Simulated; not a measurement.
## Al2O3: random displacements

These are results of DFT LDA, scalar-relativistic, plane waves, PAW, not measurements. Settings: plane waves to 420 eV, k-mesh 6×6×6 (Γ-centred), Gaussian smearing 0.05 eV. No spin polarisation. Energies are free energies at this smearing, counted from the undisturbed cell; pressure is positive in compression.

Zero of the scan (relaxed at this level; this form isn't the usual structure):

```
CELL_PARAMETERS angstrom
2.38566 1.37736 4.43090
-2.38566 1.37736 4.43090
0.00000 -2.75473 4.43090
ATOMIC_POSITIONS crystal
Al 0.00000 0.00000 0.00000
Al 0.50000 0.50000 0.50000
Al 0.69367 0.69367 0.69367
Al 0.30633 0.30633 0.30633
O 0.39552 0.10868 0.72085
O 0.89132 0.27915 0.60448
O 0.27915 0.60448 0.89132
O 0.72085 0.39552 0.10868
O 0.10868 0.72085 0.39552
O 0.60448 0.89132 0.27915
```

The atoms are displaced (Å, in the unstrained cell):

| atom | ux | uy | uz |
| --- | --- | --- | --- |
| Al1 | -0.173 | 0.032 | 0.007 |
| Al2 | -0.011 | -0.044 | -0.246 |
| Al3 | 0.138 | 0.046 | -0.024 |
| Al4 | 0.004 | -0.002 | -0.132 |
| O5 | 0.105 | 0.024 | -0.090 |
| O6 | 0.084 | -0.082 | 0.295 |
| O7 | -0.135 | -0.222 | 0.063 |
| O8 | 0.287 | 0.189 | 0.088 |
| O9 | -0.338 | 0.012 | -0.268 |
| O10 | 0.038 | 0.047 | 0.308 |

The cell is not strained.

**Question.** What are the energy change, the stress and the forces?

**Answer.** ΔE = 950.0 meV/atom; stress (xx, yy, zz, yz, xz, xy; compression positive) (31.01, 51.85, 47.36, -3.75, 1.66, 0.94) GPa; gap on the mesh 3.54 eV.
```tsv
atom	Fx (eV/Å)	Fy	Fz
Al1	9.34	-2.10	-0.13
Al2	-0.04	0.34	2.38
Al3	-4.85	-7.30	-1.09
Al4	0.78	-1.93	-0.17
O5	-1.36	0.19	2.86
O6	-3.38	4.85	-8.30
O7	1.57	4.83	-2.62
O8	-8.51	-1.75	6.06
O9	10.64	5.77	10.80
O10	-4.20	-2.89	-9.78
```

Cost: 1 run of about 0.57 core-minutes, on AMD EPYC 7R43 (Zen 3) (shared hosts).